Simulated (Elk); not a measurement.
**TiPt: holes in the core**

Aim: binding energies of core electrons in TiPt: take charge out of one atom's core in a cell of 4 atoms, put it among the valence electrons, and compare total energies and eigenvalues. Methods of the runs shown: Elk. Its runs: the reference run (Elk); hole of 1 electron in 2p3/2 of atom 3 (Pt) (Elk); hole of 0.5 electron in 2p3/2 of atom 3 (Pt) (Elk); hole of 0.25 electron in 2p3/2 of atom 3 (Pt) (Elk).

Method: DFT PBEsol, with the methods named in each step, in Elk 11.2.3 with local patches.

### 1 The starting structure

Symmetry: Pm-3m, No. 221, cubic system. Conventional cell: a = 3.192 Å, b = 3.192 Å, c = 3.192 Å, α = 90.00°, β = 90.00°, γ = 90.00°. Around Ti (site symmetry m-3m) lie 8 Pt at 2.76 Å. Around Pt (site symmetry m-3m) lie 8 Ti at 2.76 Å.

As a file:

```
CELL_PARAMETERS angstrom
0.00000 3.19200 3.19200
3.19200 0.00000 3.19200
3.19200 3.19200 0.00000
ATOMIC_POSITIONS crystal
Ti 0.25000 0.25000 0.25000
Ti 0.75000 0.75000 0.75000
Pt 0.00000 0.00000 0.00000
Pt 0.50000 0.50000 0.50000
```

Elk's input and logs are in atomic units (hartree, bohr).

Atoms are numbered in the order of the input: Ti1, Ti2, Pt3, Pt4.

### 2 Ground state, Elk

Input file elk.in:

```
tasks
  0
  10

xctype
  22

rgkmax
  7.0

gmaxvr
  12.0

lmaxapw
  8

lmaxo
  6

lmaxi
  3

nrmtscf
  1.5

nempty
  10

epspot
  1e-06

epsengy
  1e-05

maxscl
  120

lradstp
  4

swidth
  0.003

sppath
  './'

avec
  0.00000000000 6.03200578981 6.03200578981
  6.03200578981 0.00000000000 6.03200578981
  6.03200578981 6.03200578981 0.00000000000

atoms
  2
  'Ti.in'
  2
  0.250000000000 0.250000000000 0.250000000000   0.000 0.000 0.000
  0.750000000000 0.750000000000 0.750000000000   0.000 0.000 0.000
  'Pt.in'
  2
  0.000000000000 0.000000000000 0.000000000000   0.000 0.000 0.000
  0.500000000000 0.500000000000 0.500000000000   0.000 0.000 0.000

ngridk
  7 7 7

wplot
  150 100 1
  -0.45 0.75
```

Elk's species files are used as shipped, but for the radius rmt:

```
Ti.in: 0.426401E-06    2.2900    49.1981    500    : rminsp, rmt, rmaxsp, nrmt
Pt.in: 0.226455E-06    2.6700    42.0382    700    : rminsp, rmt, rmaxsp, nrmt
```

Started as:

```
> OMP_NUM_THREADS=1 elk
```

### 3 Hole of 1 electron in 2p3/2 of atom 3 (Pt), Elk

elk.in, as its differences from that of step 2:

```diff
@@ -52,3 +52,3 @@
 atoms
-  2
+  3
   'Ti.in'
@@ -57,5 +57,7 @@
   0.750000000000 0.750000000000 0.750000000000   0.000 0.000 0.000
+  'Pt_h1.in'
+  1
+  0.000000000000 0.000000000000 0.000000000000   0.000 0.000 0.000
   'Pt.in'
-  2
-  0.000000000000 0.000000000000 0.000000000000   0.000 0.000 0.000
+  1
   0.500000000000 0.500000000000 0.500000000000   0.000 0.000 0.000
```

Input file Ti.in:

```
 'Ti'                                       : spsymb
 'titanium'                                 : spname
  -22.0000                                  : spzn
   87256.20317                              : spmass
  0.426401E-06    2.2900    49.1981    500    : rminsp, rmt, rmaxsp, nrmt
   9                                        : nstsp
   1   0   1   2.00000  T                   : nsp, lsp, ksp, occsp, spcore
   2   0   1   2.00000  T
   2   1   1   2.00000  T
   2   1   2   4.00000  T
   3   0   1   2.00000  F
   3   1   1   2.00000  F
   3   1   2   4.00000  F
   3   2   2   2.00000  F
   4   0   1   2.00000  F
   1                                        : apword
    0.1500   0  F                           : apwe0, apwdm, apwve
   0                                        : nlx
   5                                        : nlorb
   0   2                                    : lorbl, lorbord
    0.1500   0  F                           : lorbe0, lorbdm, lorbve
    0.1500   1  F
   1   2                                    : lorbl, lorbord
    0.1500   0  F                           : lorbe0, lorbdm, lorbve
    0.1500   1  F
   2   2                                    : lorbl, lorbord
    0.1500   0  F                           : lorbe0, lorbdm, lorbve
    0.1500   1  F
   0   2                                    : lorbl, lorbord
    0.1500   0  F                           : lorbe0, lorbdm, lorbve
   -2.2872   0  T
   1   2                                    : lorbl, lorbord
    0.1500   0  F                           : lorbe0, lorbdm, lorbve
   -1.4164   0  T
```

Input file Pt_h1.in:

```
 'Pt_h1'    : spsymb
 'platinum'                                 : spname
  -78.0000    : spzn
   355605.4401                              : spmass
  0.226455E-06    2.6700    42.0382    700    : rminsp, rmt, rmaxsp, nrmt
  22                                        : nstsp
   1   0   1   2.00000  T    : nsp, lsp, ksp, occsp, spcore
   2   0   1   2.00000  T
   2   1   1   2.00000  T
   2   1   2   3.00000  T
   3   0   1   2.00000  T
   3   1   1   2.00000  T
   3   1   2   4.00000  T
   3   2   2   4.00000  T
   3   2   3   6.00000  T
   4   0   1   2.00000  T
   4   1   1   2.00000  T
   4   1   2   4.00000  T
   4   2   2   4.00000  T
   4   2   3   6.00000  T
   4   3   3   6.00000  F
   4   3   4   8.00000  F
   5   0   1   2.00000  T
   5   1   1   2.00000  F
   5   1   2   4.00000  F
   5   2   2   4.00000  F
   5   2   3   6.00000  F
   6   0   1   1.00000  F
   1                                        : apword
    0.1500   0  F                           : apwe0, apwdm, apwve
   0                                        : nlx
   7                                        : nlorb
   0   2                                    : lorbl, lorbord
    0.1500   0  F                           : lorbe0, lorbdm, lorbve
    0.1500   1  F
   1   2                                    : lorbl, lorbord
    0.1500   0  F                           : lorbe0, lorbdm, lorbve
    0.1500   1  F
   2   2                                    : lorbl, lorbord
    0.1500   0  F                           : lorbe0, lorbdm, lorbve
    0.1500   1  F
   3   2                                    : lorbl, lorbord
    0.1500   0  F                           : lorbe0, lorbdm, lorbve
    0.1500   1  F
   3   2                                    : lorbl, lorbord
    0.1500   0  F                           : lorbe0, lorbdm, lorbve
   -2.5235   0  T
   1   2                                    : lorbl, lorbord
    0.1500   0  F                           : lorbe0, lorbdm, lorbve
   -1.9151   0  T
   2   2                                    : lorbl, lorbord
    0.1500   0  F                           : lorbe0, lorbdm, lorbve
   -0.2143   0  T
```

Input file Pt.in:

```
 'Pt'                                       : spsymb
 'platinum'                                 : spname
  -78.0000                                  : spzn
   355605.4401                              : spmass
  0.226455E-06    2.6700    42.0382    700    : rminsp, rmt, rmaxsp, nrmt
  22                                        : nstsp
   1   0   1   2.00000  T                   : nsp, lsp, ksp, occsp, spcore
   2   0   1   2.00000  T
   2   1   1   2.00000  T
   2   1   2   4.00000  T
   3   0   1   2.00000  T
   3   1   1   2.00000  T
   3   1   2   4.00000  T
   3   2   2   4.00000  T
   3   2   3   6.00000  T
   4   0   1   2.00000  T
   4   1   1   2.00000  T
   4   1   2   4.00000  T
   4   2   2   4.00000  T
   4   2   3   6.00000  T
   4   3   3   6.00000  F
   4   3   4   8.00000  F
   5   0   1   2.00000  T
   5   1   1   2.00000  F
   5   1   2   4.00000  F
   5   2   2   4.00000  F
   5   2   3   5.00000  F
   6   0   1   1.00000  F
   1                                        : apword
    0.1500   0  F                           : apwe0, apwdm, apwve
   0                                        : nlx
   7                                        : nlorb
   0   2                                    : lorbl, lorbord
    0.1500   0  F                           : lorbe0, lorbdm, lorbve
    0.1500   1  F
   1   2                                    : lorbl, lorbord
    0.1500   0  F                           : lorbe0, lorbdm, lorbve
    0.1500   1  F
   2   2                                    : lorbl, lorbord
    0.1500   0  F                           : lorbe0, lorbdm, lorbve
    0.1500   1  F
   3   2                                    : lorbl, lorbord
    0.1500   0  F                           : lorbe0, lorbdm, lorbve
    0.1500   1  F
   3   2                                    : lorbl, lorbord
    0.1500   0  F                           : lorbe0, lorbdm, lorbve
   -2.5235   0  T
   1   2                                    : lorbl, lorbord
    0.1500   0  F                           : lorbe0, lorbdm, lorbve
   -1.9151   0  T
   2   2                                    : lorbl, lorbord
    0.1500   0  F                           : lorbe0, lorbdm, lorbve
   -0.2143   0  T
```

### 4 Hole of 0.5 electron in 2p3/2 of atom 3 (Pt), Elk

elk.in is that of step 3.

Ti.in is that of step 3.

Pt_h1.in, as its differences from that of step 3:

```diff
@@ -9,3 +9,3 @@
    2   1   1   2.00000  T
-   2   1   2   3.00000  T
+   2   1   2   3.50000  T
    3   0   1   2.00000  T
@@ -26,3 +26,3 @@
    5   2   2   4.00000  F
-   5   2   3   6.00000  F
+   5   2   3   5.50000  F
    6   0   1   1.00000  F
```

Pt.in is that of step 3.

### 5 Hole of 0.25 electron in 2p3/2 of atom 3 (Pt), Elk

elk.in is that of step 4.

Ti.in is that of step 4.

Pt_h1.in, as its differences from that of step 4:

```diff
@@ -9,3 +9,3 @@
    2   1   1   2.00000  T
-   2   1   2   3.50000  T
+   2   1   2   3.75000  T
    3   0   1   2.00000  T
@@ -26,3 +26,3 @@
    5   2   2   4.00000  F
-   5   2   3   5.50000  F
+   5   2   3   5.25000  F
    6   0   1   1.00000  F
```

Pt.in is that of step 4.

(Steps that only read results are left out.)

**Question.** What will these runs give? Wanted: Pt3 2p3/2, whole hole; Pt3 2p3/2, level at half a hole.

**Answer**, as computed:

| quantity | value |
| --- | --- |
| Pt3 2p3/2, whole hole (ΔSCF) | 11552.57 eV |
| Pt3 2p3/2, level at half a hole | 11553.21 eV |

In words: The whole hole in Pt3 2p3/2 costs 11552.6 eV, 111.9 eV more than the ground-state eigenvalue: Kohn-Sham core levels lie too high. The level at half a hole, 11553.2 eV, comes within 0.6 eV of it, as the transition-state rule says. The hole repeats with the cell, 4.5 Å apart at the least, so its images interact; absolute binding energies also hang on the functional by some eV.

Run times: 4 timed runs behind this (inputs of 4 atoms) took 35 to 41 s of wall time each, on one thread of Arm Neoverse V2. The hosts were shared with other jobs, which can slow a run.
